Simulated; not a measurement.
# As2Ru: the cell at several levels of theory

The task here is to estimate one member of a computed series from the others.

Program: an electronic-structure code. PAW datasets, plane waves, zero pressure. (Simulation; spin polarisation is off.)

## The cell

It is orthorhombic, Pnnm (No. 58); a = 5.436 Å, b = 6.206 Å, c = 3.001 Å in the conventional setting, 16.87 Å³ an atom. Around As lie 3 Ru at 2.46–2.48 Å and 1 As at 2.49 Å; around Ru lie 6 As at 2.46–2.48 Å.

As a file:

```cif
data_structure
_symmetry_space_group_name_H-M 'P 1'
_symmetry_Int_Tables_number 1
_cell_length_a 5.4356
_cell_length_b 6.2059
_cell_length_c 3.0011
_cell_angle_alpha 90.000
_cell_angle_beta 90.000
_cell_angle_gamma 90.000
_cell_volume 101.24
loop_
_atom_site_label
_atom_site_type_symbol
_atom_site_fract_x
_atom_site_fract_y
_atom_site_fract_z
_atom_site_occupancy
As1 As 0.32922 0.86635 0.50000 1
As2 As 0.67078 0.13365 0.50000 1
As3 As 0.17078 0.36635 0.00000 1
As4 As 0.82922 0.63365 0.00000 1
Ru1 Ru 0.50000 0.50000 0.50000 1
Ru2 Ru 0.00000 0.00000 0.00000 1
```

Set-up of the first run:

Input file input.yaml:

```yaml
crystal:
  lattice:
    - [5.43556299, 0.0, 0.0]
    - [0.0, 6.20594752, 0.0]
    - [0.0, 0.0, 3.00114582]
  atoms:
    - { symbol: As, position: [0.32922482, 0.86634677, 0.5] }
    - { symbol: As, position: [0.67077518, 0.13365323, 0.5] }
    - { symbol: As, position: [0.17077518, 0.36634677, 0.0] }
    - { symbol: As, position: [0.82922482, 0.63365323, 0.0] }
    - { symbol: Ru, position: [0.5, 0.5, 0.5] }
    - { symbol: Ru, position: [0.0, 0.0, 0.0] }
kpoints:
  mp_grid: { grid: [4, 4, 8] }
hamiltonian:
  xc: pbe
scf:
  occupations: { method: fermi_dirac, width: 0.02 }
relax:
  f_tol: 0.005
  cell: {}
```

Command:

```sh
$ dft run input.yaml --threads 2 --pin off --max-ram 29491MiB --backend cpu --events-out ev --progress --plain --runs-dir out
```

Among the steps run: PBE: cell and atoms; r2SCAN: cell and atoms; PBEsol: cell and atoms; LDA: cell and atoms.

One of the session's tables, all rows but one given; the rest of the session is left out.

| level | a (Å) | b (Å) | c (Å) | volume (Å³/atom) |
| --- | --- | --- | --- | --- |
| PBE | 5.483 | 6.239 | 3.010 | 17.161 |
| r2SCAN | 5.436 | 6.203 | 3.000 | 16.858 |
| PBEsol | 5.427 | 6.167 | 2.965 | 16.539 |
| LDA | ? | ? | ? | ? |

Estimate the missing values for LDA.

As computed: a (Å): 5.392; b (Å): 6.128; c (Å): 2.949; volume (Å³/atom): 16.244. In the column «a (Å)» it is the lowest.

In words: The first relaxation changed the volume by +1.7 % from the start. LDA gives the smallest cell and PBE the largest; they differ by 5.6 % in volume, a mean of 1.8 % in length.

Wall times with 6 atoms in the input: PBE relaxation, 25 s; LDA relaxation, 27 s; PBEsol relaxation, 31 s; r2SCAN relaxation, 56 s. They ran on 2 threads of AMD EPYC 7R13 (Zen 3). Each time covers all that its run computed. The hosts were shared with other jobs. The program was a development build.
